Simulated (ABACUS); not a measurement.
The system is ZrRh.

```xyz
2
Lattice="3.2827 0.0000 0.0000 0.0000 3.2827 0.0000 0.0000 0.0000 3.2827" Properties=species:S:1:pos:R:3 pbc="T T T"
Rh    0.0000    0.0000    0.0000
Zr    1.6414    1.6414    1.6414
```

The cell comes from a database or a generator and needn't be the stable form of this composition.

```yaml
Program: ABACUS 3.10.1
Task: single point
Functional: PBE
Potentials_or_basis: PseudoDojo NC SR 0.4.1 PBE standard
Cutoff: 1211 eV
Density_cutoff: 4844 eV
Basis: plane waves
k_mesh: 8 × 8 × 8
Occupations: fermi-dirac, width 0.05 eV
Spin: no spin polarisation
```

On this cell: pressure 1.9 GPa; largest force zero by symmetry; band gap on the k mesh none (metal or under the smearing width).

The same run follows on a disturbed copy (atoms moved at random, drawn with an rms of 0.05 Å):

```xyz
2
Lattice="3.2827 0.0000 0.0000 0.0000 3.2827 0.0000 0.0000 0.0000 3.2827" Properties=species:S:1:pos:R:3 pbc="T T T"
Rh    0.0400    0.0144   -0.0040
Zr    1.6606    1.6274    1.6434
```

Problem. What changes?

Solution. The energy (extrapolated to zero smearing) moves by +1.5 meV/atom; pressure 1.9 GPa; largest force 0.163 eV/Å; band gap on the k mesh none (metal or under the smearing width).

Forces in eV/Å, atoms in the order of the input:
```
Rh  -0.095 -0.130  0.027
Zr   0.095  0.130 -0.027
```

Timing: of two timed runs behind this (PBE single point; inputs of 2 atoms), the shorter took 8.6 s of wall time and the longer 46 s, on 4 MPI ranks of Intel Xeon 6975P-C (Granite Rapids). Launch command: `OMP_NUM_THREADS=1 mpirun -np 4 abacus > log`. The hosts were shared with other jobs, which can slow a run.
